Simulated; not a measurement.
Crystal: CuPd.

```
Pd Cu
1.0
     1.35458    0.78207    4.21895
    -1.35458    0.78207    4.21895
     0.00000   -1.56413    4.21895
Pd Cu
1 1
Direct
  0.50000 0.50000 0.50000
  0.00000 0.00000 0.00000
```

The cell comes from a database or a generator and needn't be the stable form of this composition.

* Program: an electronic-structure code
* Task: relaxation of cell and atoms
* Functional: BLYP
* Potentials or basis: built-in PAW
* Cutoff: 420 eV (not typed: the program's choice for these potentials)
* k mesh: 11 × 11 × 11
* Occupations: fermi-dirac, width 0.05 eV
* Spin: no spin polarisation

At the start: volume 13.41 Å³/atom.

**Question.** How do energy, volume and symmetry change on relaxing?

**Answer.** It ends after 7 steps and the volume is 14.69 Å³/atom (+9.5 %); space group R-3m (No. 166, to 0.05 Å).

The path:
| step | energy change (eV) | largest force (eV/Å) | volume (Å³) |
| --- | --- | --- | --- |
| 1 | 0.0000 | 0.0000 | 26.82 |
| 2 | -0.1042 | 0.0000 | 29.26 |
| 3 | -0.1044 | 0.0000 | 29.35 |
| 4 | -0.1044 | 0.0000 | 29.37 |
| 5 | -0.1055 | 0.0000 | 29.37 |
| 6 | -0.1055 | 0.0000 | 29.38 |
| 7 | -0.1055 | 0.0000 | 29.38 |

Final structure:
```yaml
crystal:
  lattice:
    - [1.39997, 0.80827, 4.32688]
    - [-1.39997, 0.80827, 4.32688]
    - [0.00000, -1.61654, 4.32688]
  atoms:
    - { symbol: Pd, position: [0.50000, 0.50000, 0.50000] }
    - { symbol: Cu, position: [0.00000, 0.00000, 0.00000] }
```

Caveat: the plane-wave basis is chosen anew once the cell has moved, so the energies of steps on either side of that aren't comparable; the PAW data sets come from PBE, with cores solved anew for the run's functional, which leaves a small shift of forces and pressure.

Timing: the BLYP cell relaxation behind this (2 atoms in its input) needed 48 s of wall time on 2 threads of AMD EPYC (Zen 3), with a peak memory of 0.42 GiB. Launch command: `dft run input.yaml --threads 2 --pin off --max-ram 5632MiB --backend cpu --events-out ev --progress --plain --runs-dir out`. The host was shared with other jobs. The program was a development build.
